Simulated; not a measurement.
# Ti2O (P-3m1): reference runs

Aim: a first look at Ti2O with PBE, on the cell as given and on a disturbed one.

Everything below comes from runs of the program. Logs are shortened: lines on timing, memory, paths and dates and some standing lists are left out, and cuts for length are marked.

**1. Starting point**

It takes space group P-3m1 (No. 164, trigonal). Conventional cell: a = 2.919 Å, b = 2.919 Å, c = 4.713 Å, α = 90.00°, β = 90.00°, γ = 120.00°. Ti (site symmetry 3m) is surrounded by 3 O at 2.14 Å. O (site symmetry -3m) has 6 Ti at 2.14 Å as nearest neighbours.

**2. Single point, PBE**

input.yaml reads:

```yaml
crystal:
  lattice:
    - [2.9194, 0.0, 0.0]
    - [-1.4597, 2.5282745638, 0.0]
    - [0.0, 0.0, 4.713]
  atoms:
    - { symbol: Ti, position: [0.3333333333, 0.6666666667, 0.72126] }
    - { symbol: Ti, position: [0.6666666667, 0.3333333333, 0.27874] }
    - { symbol: O, position: [0.0, 0.0, 0.0] }
kpoints:
  mp_grid: { grid: [10, 10, 6] }
scf:
  occupations: { method: fermi_dirac, width: 0.05 }
hamiltonian:
  xc: pbe
  pseudopotentials: { kind: all_electron, lapw: { basis_error: 0.001 } }
output:
  forces: true
  stress: true
  eigenvalues: true
  populations: true
```

Potentials or basis: all-electron LAPW, scalar-relativistic.

On the command line:

```sh
dft run input.yaml --threads 2 --pin off --max-ram 5120MiB --backend cpu --events-out ev --progress --plain --runs-dir out
```

Output:

```text
Warning: RAYON_NUM_THREADS=2 ignored (pool sized by the plan → 2); use --threads N
Ti: projections on atomic orbitals take those of the free atom 1s2 2s2 2p6 3s2 3p6 3d2 4s2, of charge +0.00 (hamiltonian.pseudopotentials.projection_atoms)
O: projections on atomic orbitals take those of the free atom 1s2 2s2 2p4, of charge +0.00 (hamiltonian.pseudopotentials.projection_atoms)
LAPW: plane waves up to 9.517 Å⁻¹, error target 1.0e-3 eV per atom; small_component_spin mean_spin; O in spheres of 0.987 Å, 8 of its electrons in bands, Dirac shells []; Ti in spheres of 1.150 Å, 18 of its electrons in bands, Dirac shells [] (how accurate: hamiltonian.pseudopotentials.lapw.basis_error, Limitations)
Engine: dft, aarch64-unknown-linux-gnu
Pseudopotentials: kind: all_electron
Pseudopotential: Ti, LAPW, valence charge 18, lapw/all_electron/scalar/gaussian/Ti, Koelling and Harmon's equation, gaussian nucleus
Pseudopotential: O, LAPW, valence charge 8, lapw/all_electron/scalar/gaussian/O, Koelling and Harmon's equation, gaussian nucleus
Functional definition: PBE
  parameter kappa = 0.804
  parameter beta = 0.06672455060314922
  exchange = pbe_x(kappa = kappa, mu = beta*pi^2/3)
  correlation = pbe_c(beta = beta)
Crystal: 3 atoms, lattice volume = 34.787 Å³
Basis set: ecut = 345.0484584017617 eV, 537 PW (Γ), exchange–correlation at level 2
Bands: 27, of which v1, the nominal top of the filled ones, is band 22 counted from 1 (21 counted from 0)
Symmetry: 12 space group operations
Space group: P-3m1 (ITA 164), of the structure as read, at distance tolerance 3.3e-5 Å
k-points: 72 of 600
Non-local potential: Ti, projectors of the file, none
Non-local potential: O, projectors of the file, none
Initial density: superposition of atomic densities (chi_scale 0.1, normalization cell, long waves kept (reshape's long-wave potential 0.16 eV rms))
Initial wavefunctions: plane waves of lowest kinetic energy (no species holds an atomic orbital)
Functional: x = pbe(κ = 0.804, μ = 0.2195149727645171), c = pbe(β = 0.06672455060314922)
iter 1 solved again at ethr=5.75e-3 eV; its pass at ethr=1.00e-1 eV (dr2=2.53e0 eV) is discarded
SCF iter   1: F=—  HF=-48519.280785 eV  |F-HF|=—  |Δ(HF+E_count)|=         —  Δρ=8.24e-2  dr2=2.53e0  ethr=5.75e-3  ⟨swp⟩=2.0  Hψ=12527  notcnv=0
preconditioner: auto → Kerker (q_TF=auto, 2.837 Å⁻¹)  [metal: Δε(μ)=0.080 eV  Ē_g=9.445 eV  σ=0.050 eV  W_gap=0.34  n_scr=22 (ndim 8)  ℏωp=23.6 eV  f_vac=0.000  D(μ)=0.58/eV (n_scr^D=2)]
SCF iter   2: F=—  HF=-48518.260934 eV  |F-HF|=—  |Δ(HF+E_count)|=    1.02e0  Δρ=3.07e-2  dr2=1.15e0  ethr=5.75e-3  ⟨swp⟩=3.0  Hψ=6132  notcnv=0
SCF iter   3: F=—  HF=-48517.999248 eV  |F-HF|=—  |Δ(HF+E_count)|=   2.62e-1  Δρ=3.01e-2  dr2=6.05e-1  ethr=2.62e-3  ⟨swp⟩=2.0  Hψ=5979  notcnv=0
SCF iter   4: F=—  HF=-48517.881922 eV  |F-HF|=—  |Δ(HF+E_count)|=   1.17e-1  Δρ=8.66e-3  dr2=1.00e-1  ethr=1.38e-3  ⟨swp⟩=2.0  Hψ=6338  notcnv=0
SCF iter   5: F=—  HF=-48517.857362 eV  |F-HF|=—  |Δ(HF+E_count)|=         —  Δρ=4.74e-3  dr2=1.64e-2  ethr=2.27e-4  ⟨swp⟩=2.9  Hψ=6498  notcnv=0
the basis was enlarged: its passes take 622.3 KiB over the memory plan, 2 of 2 planned eigensolver slots
iter 6 solved again at ethr=2.03e-6 eV; its pass at ethr=3.72e-5 eV (dr2=8.92e-4 eV) is discarded
SCF iter   6: F=—  HF=-48517.851963 eV  |F-HF|=—  |Δ(HF+E_count)|=   5.40e-3  Δρ=1.17e-3  dr2=8.85e-4  ethr=2.03e-6  ⟨swp⟩=2.0  Hψ=10374  notcnv=0
SCF iter   7: F=—  HF=-48517.851555 eV  |F-HF|=—  |Δ(HF+E_count)|=   4.09e-4  Δρ=5.38e-4  dr2=1.31e-4  ethr=2.01e-6  ⟨swp⟩=3.0  Hψ=6295  notcnv=0
SCF iter   8: F=—  HF=-48517.851480 eV  |F-HF|=—  |Δ(HF+E_count)|=   7.41e-5  Δρ=2.98e-4  dr2=5.50e-5  ethr=2.97e-7  ⟨swp⟩=2.0  Hψ=6068  notcnv=0
SCF iter   9: F=—  HF=-48517.851461 eV  |F-HF|=—  |Δ(HF+E_count)|=   1.91e-5  Δρ=1.49e-4  dr2=1.29e-5  ethr=1.25e-7  ⟨swp⟩=2.0  Hψ=6069  notcnv=0
SCF iter  10: F=—  HF=-48517.851456 eV  |F-HF|=—  |Δ(HF+E_count)|=   5.10e-6  Δρ=2.02e-5  dr2=1.88e-7  ethr=2.94e-8  ⟨swp⟩=2.1  Hψ=6080  notcnv=0
SCF iter  11: F=-48517.851456 eV  HF=-48517.851456 eV  |F-HF|=8.71e-9  |Δ(HF+E_count)|=   3.93e-8  Δρ=5.15e-6  dr2=1.10e-8  ethr=4.26e-10  ⟨swp⟩=2.2  Hψ=6087  notcnv=0
SCF 1 converged in 11 iterations: F = -48517.851456 eV  dr2 = 1.10e-8
SCF converged after 11 iterations
Free energy (F): -48517.851456 eV
Harris-Foulkes:  -48517.851456 eV  (|F-HF|=8.71e-9)
Internal energy: -48517.844313 eV  (E = F + TS)
E sigma→0 (E₀):  -48517.847885 eV
Entropy (-TS):   -0.007143 eV (-2.381 meV/atom)
Fermi energy:    16.554438 eV
--- Per-component energies (eV) ---
  E_band       = -6269.124275
  E_kinetic    = 48970.332885
  E_xc         = -2532.388616
  E_electrostatic = -94955.788582  (all electrons and nuclei)
  E_smearing   = -0.007143  (= −TS)
  E_closure    = 0.000000  (closes the sum)
  E_atoms      = -48494.145604  (free atoms, spherical and without spin; not in F)
  Σ components = -48517.851456   (vs F -48517.851456, Δ=0.00e0)
  Basis errors (estimates in eV, not in F): energy 3.1e-4 per atom: plane waves 2.7e-4 (1.5e-4 summed), levels above the bands 5.7e-17, relativity 2.7e-8, radial functions 4.3e-5, core shells 1.3e-6; eigenvalues (radial functions only) 1.0e-6; not estimated: angular momenta, meshes, grids; target (lapw.basis_error) 1.0e-3; muffin-tin radii O 0.987 Å, Ti 1.150 Å
--- Forces (eV/Å), atoms counted from 1 ---
  atom   1  Ti     0.00000000    -0.00000000     1.11143236
  atom   2  Ti    -0.00000000     0.00000000    -1.11143236
  atom   3  O      0.00000000     0.00000000     0.00000000
  max |Σ_I F_I| component: 2.22e-16 eV/Å
--- Stress (GPa, compression-positive) ---
        9.893262       0.000000       0.000000
        0.000000       9.893262       0.000000
        0.000000       0.000000      15.893970
  P = ⅓ Tr σ = 11.8935 GPa (118.935 kbar)
--- Band table (eV; the first three rows and the last of 72) ---
  k-point 0: bands = ["-491.7561", "-421.9220", "-421.9220", "-421.9093", "-421.9093", "-421.9093", "-421.9093", "-40.5704", "-40.3884", "-17.3122", "-16.5357", "-16.5357", "-16.4219", "-16.4100", "-16.4100", "-4.5151", "8.9593", "10.8030", "10.8030", "12.8356", "16.1196", "16.9396", "17.0135", "17.0135", "17.4997", "17.4997", "17.9356"]
  k-point 1: bands = ["-491.7561", "-421.9220", "-421.9220", "-421.9093", "-421.9093", "-421.9093", "-421.9093", "-40.5633", "-40.3956", "-17.2612", "-16.5325", "-16.5325", "-16.4799", "-16.4132", "-16.4132", "-4.4960", "8.8229", "10.7789", "10.7789", "13.1618", "15.8280", "16.9661", "16.9661", "17.2680", "17.5137", "17.5137", "18.2173"]
  k-point 2: bands = ["-491.7561", "-421.9220", "-421.9220", "-421.9093", "-421.9093", "-421.9093", "-421.9093", "-40.5470", "-40.4124", "-17.1262", "-16.6287", "-16.5256", "-16.5256", "-16.4202", "-16.4202", "-4.4577", "8.5839", "10.7320", "10.7320", "13.9150", "15.3700", "16.7549", "16.7549", "17.7418", "18.0203", "18.0203", "18.5751"]
  k-point 71: bands = ["-491.7561", "-421.9220", "-421.9220", "-421.9093", "-421.9093", "-421.9093", "-421.9093", "-40.3947", "-40.3800", "-17.0653", "-17.0645", "-16.9120", "-16.8001", "-16.5269", "-16.5064", "-3.9629", "8.8364", "9.2528", "9.7043", "14.9212", "15.6690", "15.6796", "17.7703", "17.8754", "18.4206", "19.3425", "19.4316"]
--- Löwdin populations: 3 sites ---
  site symbol       q [e]
     0     Ti     21.5205
     1     Ti     21.5205
     2      O      8.7332
  spilling = 0.004344 (of n_electrons = 52.000000)
```

Run time: 16 s. Hardware: 2 threads of Arm Neoverse V1, shared host; peak memory 0.45 GiB.

What came out:

| Property | Result |
| --- | --- |
| Free energy | -48517.8515 eV |
| Pressure | 11.9 GPa |
| Largest force | 1.111 eV/Å |
| Band gap on the k mesh | none (metal or under the smearing width) |
| Loewdin charges | Ti +0.48; O -0.73 e |

Forces on the atoms (eV/Å):
```
Ti   0.000  0.000  1.111
Ti   0.000  0.000 -1.111
O    0.000  0.000  0.000
```

Stress tensor (GPa, compression positive):
```
 9.89  0.00  0.00
 0.00  9.89  0.00
 0.00  0.00 15.89
```

Caveat: the atomic charges don't sum to the cell's charge; semilocal functionals often make such compounds metallic where correlation or magnetic order opens a gap, which also shifts bond lengths; forces of over 1 eV/Å show positions far from the minimum, so gaps and moduli don't describe the material at rest.

**3. Single point, PBE (atoms moved at random, drawn with an rms of 0.05 Å)**

Changes to input.yaml since step 2:

```diff
@@ -6,5 +6,5 @@
   atoms:
-    - { symbol: Ti, position: [0.3333333333, 0.6666666667, 0.72126] }
-    - { symbol: Ti, position: [0.6666666667, 0.3333333333, 0.27874] }
-    - { symbol: O, position: [0.0, 0.0, 0.0] }
+    - { symbol: Ti, position: [0.342091, 0.661709, 0.729145] }
+    - { symbol: Ti, position: [0.67207, 0.343245, 0.283704] }
+    - { symbol: O, position: [0.012658, 0.011272, 0.001225] }
 kpoints:
```

Potentials or basis: all-electron LAPW, scalar-relativistic.

On the command line:

```sh
dft run input.yaml --threads 2 --pin off --max-ram 5120MiB --backend cpu --events-out ev --progress --plain --runs-dir out
```

Output:

```text
Warning: RAYON_NUM_THREADS=2 ignored (pool sized by the plan → 2); use --threads N
Ti: projections on atomic orbitals take those of the free atom 1s2 2s2 2p6 3s2 3p6 3d2 4s2, of charge +0.00 (hamiltonian.pseudopotentials.projection_atoms)
O: projections on atomic orbitals take those of the free atom 1s2 2s2 2p4, of charge +0.00 (hamiltonian.pseudopotentials.projection_atoms)
LAPW: plane waves up to 9.733 Å⁻¹, error target 1.0e-3 eV per atom; small_component_spin mean_spin; O in spheres of 0.965 Å, 8 of its electrons in bands, Dirac shells []; Ti in spheres of 1.120 Å, 20 of its electrons in bands, Dirac shells [] (how accurate: hamiltonian.pseudopotentials.lapw.basis_error, Limitations)
Engine: dft, aarch64-unknown-linux-gnu
Pseudopotentials: kind: all_electron
Pseudopotential: Ti, LAPW, valence charge 20, lapw/all_electron/scalar/gaussian/Ti, Koelling and Harmon's equation, gaussian nucleus
Pseudopotential: O, LAPW, valence charge 8, lapw/all_electron/scalar/gaussian/O, Koelling and Harmon's equation, gaussian nucleus
Functional definition: PBE
  parameter kappa = 0.804
  parameter beta = 0.06672455060314922
  exchange = pbe_x(kappa = kappa, mu = beta*pi^2/3)
  correlation = pbe_c(beta = beta)
Crystal: 3 atoms, lattice volume = 34.787 Å³
Basis set: ecut = 360.90144534779336 eV, 549 PW (Γ), exchange–correlation at level 2
Bands: 29, of which v1, the nominal top of the filled ones, is band 24 counted from 1 (23 counted from 0)
Symmetry: 1 space group operations
Space group: P1 (ITA 1), of the structure as read, at distance tolerance 3.3e-5 Å
k-points: 304 of 600 (time reversal used)
Non-local potential: Ti, projectors of the file, none
Non-local potential: O, projectors of the file, none
Initial density: superposition of atomic densities (chi_scale 0.1, normalization cell, long waves kept (reshape's long-wave potential 0.16 eV rms))
Initial wavefunctions: plane waves of lowest kinetic energy (no species holds an atomic orbital)
Functional: x = pbe(κ = 0.804, μ = 0.2195149727645171), c = pbe(β = 0.06672455060314922)
iter 1 solved again at ethr=5.55e-3 eV; its pass at ethr=1.00e-1 eV (dr2=2.67e0 eV) is discarded
SCF iter   1: F=—  HF=-48519.283770 eV  |F-HF|=—  |Δ(HF+E_count)|=         —  Δρ=8.44e-2  dr2=2.67e0  ethr=5.55e-3  ⟨swp⟩=2.0  Hψ=54272  notcnv=0
preconditioner: auto → Kerker (q_TF=auto, 2.879 Å⁻¹)  [metal: Δε(μ)=0.020 eV  Ē_g=9.487 eV  σ=0.050 eV  W_gap=0.10  n_scr=22 (ndim 8)  ℏωp=23.6 eV  f_vac=0.000  D(μ)=0.64/eV (n_scr^D=2)]
SCF iter   2: F=—  HF=-48518.221686 eV  |F-HF|=—  |Δ(HF+E_count)|=    1.06e0  Δρ=3.02e-2  dr2=1.07e0  ethr=5.55e-3  ⟨swp⟩=3.0  Hψ=27690  notcnv=0
SCF iter   3: F=—  HF=-48517.997961 eV  |F-HF|=—  |Δ(HF+E_count)|=   2.24e-1  Δρ=3.03e-2  dr2=5.97e-1  ethr=2.22e-3  ⟨swp⟩=2.0  Hψ=28084  notcnv=0
SCF iter   4: F=—  HF=-48517.894258 eV  |F-HF|=—  |Δ(HF+E_count)|=   1.04e-1  Δρ=1.16e-2  dr2=1.61e-1  ethr=1.24e-3  ⟨swp⟩=2.3  Hψ=26907  notcnv=0
SCF iter   5: F=—  HF=-48517.883879 eV  |F-HF|=—  |Δ(HF+E_count)|=         —  Δρ=1.27e-2  dr2=1.66e-1  ethr=3.35e-4  ⟨swp⟩=2.3  Hψ=28938  notcnv=0
the basis was enlarged: its passes take 343.2 KiB over the memory plan, 2 of 2 planned eigensolver slots
iter 6 solved again at ethr=2.33e-5 eV; its pass at ethr=3.35e-4 eV (dr2=1.12e-2 eV) is discarded
SCF iter   6: F=—  HF=-48517.859202 eV  |F-HF|=—  |Δ(HF+E_count)|=   2.47e-2  Δρ=3.86e-3  dr2=1.11e-2  ethr=2.33e-5  ⟨swp⟩=2.0  Hψ=44185  notcnv=0
SCF iter   7: F=—  HF=-48517.856065 eV  |F-HF|=—  |Δ(HF+E_count)|=   3.14e-3  Δρ=1.03e-3  dr2=7.79e-4  ethr=2.32e-5  ⟨swp⟩=2.4  Hψ=27699  notcnv=0
SCF iter   8: F=—  HF=-48517.855810 eV  |F-HF|=—  |Δ(HF+E_count)|=   2.55e-4  Δρ=5.30e-4  dr2=1.44e-4  ethr=1.62e-6  ⟨swp⟩=3.0  Hψ=28369  notcnv=0
SCF iter   9: F=—  HF=-48517.855750 eV  |F-HF|=—  |Δ(HF+E_count)|=   5.96e-5  Δρ=2.86e-4  dr2=5.04e-5  ethr=3.00e-7  ⟨swp⟩=2.0  Hψ=27435  notcnv=0
SCF iter  10: F=—  HF=-48517.855725 eV  |F-HF|=—  |Δ(HF+E_count)|=   2.55e-5  Δρ=9.96e-5  dr2=5.84e-6  ethr=1.05e-7  ⟨swp⟩=2.2  Hψ=27490  notcnv=0
SCF iter  11: F=—  HF=-48517.855723 eV  |F-HF|=—  |Δ(HF+E_count)|=   1.83e-6  Δρ=2.27e-5  dr2=1.53e-7  ethr=1.22e-8  ⟨swp⟩=2.8  Hψ=27945  notcnv=0
SCF iter  12: F=-48517.855723 eV  HF=-48517.855723 eV  |F-HF|=2.61e-9  |Δ(HF+E_count)|=   1.58e-7  Δρ=5.79e-6  dr2=1.03e-8  ethr=3.19e-10  ⟨swp⟩=3.0  Hψ=28418  notcnv=0
SCF 1 converged in 12 iterations: F = -48517.855723 eV  dr2 = 1.03e-8
SCF converged after 12 iterations
Free energy (F): -48517.855723 eV
Harris-Foulkes:  -48517.855723 eV  (|F-HF|=2.61e-9)
Internal energy: -48517.848301 eV  (E = F + TS)
E sigma→0 (E₀):  -48517.852012 eV
Entropy (-TS):   -0.007422 eV (-2.474 meV/atom)
Fermi energy:    16.552158 eV
--- Per-component energies (eV) ---
  E_band       = -8327.940862
  E_kinetic    = 48970.426795
  E_xc         = -2532.419311
  E_electrostatic = -94955.855785  (all electrons and nuclei)
  E_smearing   = -0.007422  (= −TS)
  E_closure    = 0.000000  (closes the sum)
  E_atoms      = -48494.145604  (free atoms, spherical and without spin; not in F)
  Σ components = -48517.855723   (vs F -48517.855723, Δ=0.00e0)
  Basis errors (estimates in eV, not in F): energy 3.4e-4 per atom: plane waves 3.0e-4 (1.7e-4 summed), levels above the bands 2.4e-17, relativity 5.3e-8, radial functions 4.3e-5, core shells 3.7e-11; eigenvalues (radial functions only) 1.0e-6; not estimated: angular momenta, meshes, grids; target (lapw.basis_error) 1.0e-3; muffin-tin radii O 0.965 Å, Ti 1.120 Å
--- Forces (eV/Å), atoms counted from 1 ---
  atom   1  Ti    -0.07921937     0.21300018     0.77733133
  atom   2  Ti     0.10884960    -0.00513116    -1.11166639
  atom   3  O     -0.02963011    -0.20786907     0.33434725
  max |Σ_I F_I| component: 1.22e-5 eV/Å
--- Stress (GPa, compression-positive) ---
       10.433790      -0.312289       0.093108
       -0.312289      10.015467      -0.317440
        0.093108      -0.317440      15.608324
  P = ⅓ Tr σ = 12.0192 GPa (120.192 kbar)
--- Band table (eV; the first three rows and the last of 304) ---
  k-point 0: bands = ["-514.6446", "-514.6357", "-491.7845", "-421.9242", "-421.9120", "-421.9116", "-421.9108", "-421.9022", "-421.9014", "-40.5660", "-40.3885", "-17.3076", "-16.5391", "-16.5266", "-16.4256", "-16.4188", "-16.4004", "-4.5486", "8.9219", "10.7101", "10.7660", "12.8431", "16.1473", "16.8718", "17.0347", "17.0913", "17.4832", "17.5851", "17.8651"]
  k-point 1: bands = ["-514.6446", "-514.6357", "-491.7845", "-421.9242", "-421.9120", "-421.9116", "-421.9108", "-421.9022", "-421.9014", "-40.5587", "-40.3960", "-17.2560", "-16.5353", "-16.5241", "-16.4803", "-16.4238", "-16.4055", "-4.5297", "8.7890", "10.6850", "10.7452", "13.1675", "15.8495", "16.9528", "16.9838", "17.2785", "17.5319", "17.5482", "18.1963"]
  k-point 2: bands = ["-514.6446", "-514.6357", "-491.7845", "-421.9242", "-421.9120", "-421.9116", "-421.9108", "-421.9022", "-421.9014", "-40.5417", "-40.4136", "-17.1182", "-16.6325", "-16.5258", "-16.5182", "-16.4296", "-16.4147", "-4.4917", "8.5550", "10.6361", "10.7048", "13.9212", "15.3843", "16.7530", "16.7772", "17.7155", "18.0313", "18.0571", "18.5611"]
  k-point 303: bands = ["-514.6446", "-514.6357", "-491.7845", "-421.9242", "-421.9120", "-421.9116", "-421.9108", "-421.9022", "-421.9014", "-40.4075", "-40.3808", "-17.1998", "-17.1735", "-16.6553", "-16.5976", "-16.5742", "-16.5362", "-4.0646", "8.2655", "9.5720", "10.2860", "14.9763", "15.2056", "16.0086", "16.0491", "17.4295", "19.5229", "19.6214", "19.8099"]
--- Löwdin populations: 3 sites ---
  site symbol       q [e]
     0     Ti     21.5167
     1     Ti     21.5277
     2      O      8.7295
  spilling = 0.004348 (of n_electrons = 52.000000)
```

It took 2.2 min on 2 threads of Arm Neoverse V1, shared host; peak memory 0.96 GiB.

Results:

```
Free energy            : -48517.8557 eV
Pressure               : 12.0 GPa
Largest force          : 1.117 eV/Å
Band gap on the k mesh : none (metal or under the smearing width)
Loewdin charges        : Ti +0.48, +0.47; O -0.73 e
```

Forces on the atoms (eV/Å):
```
Ti  -0.079  0.213  0.777
Ti   0.109 -0.005 -1.112
O   -0.030 -0.208  0.334
```

Caveat: the atomic charges don't sum to the cell's charge; semilocal functionals often make such compounds metallic where correlation or magnetic order opens a gap, which also shifts bond lengths.
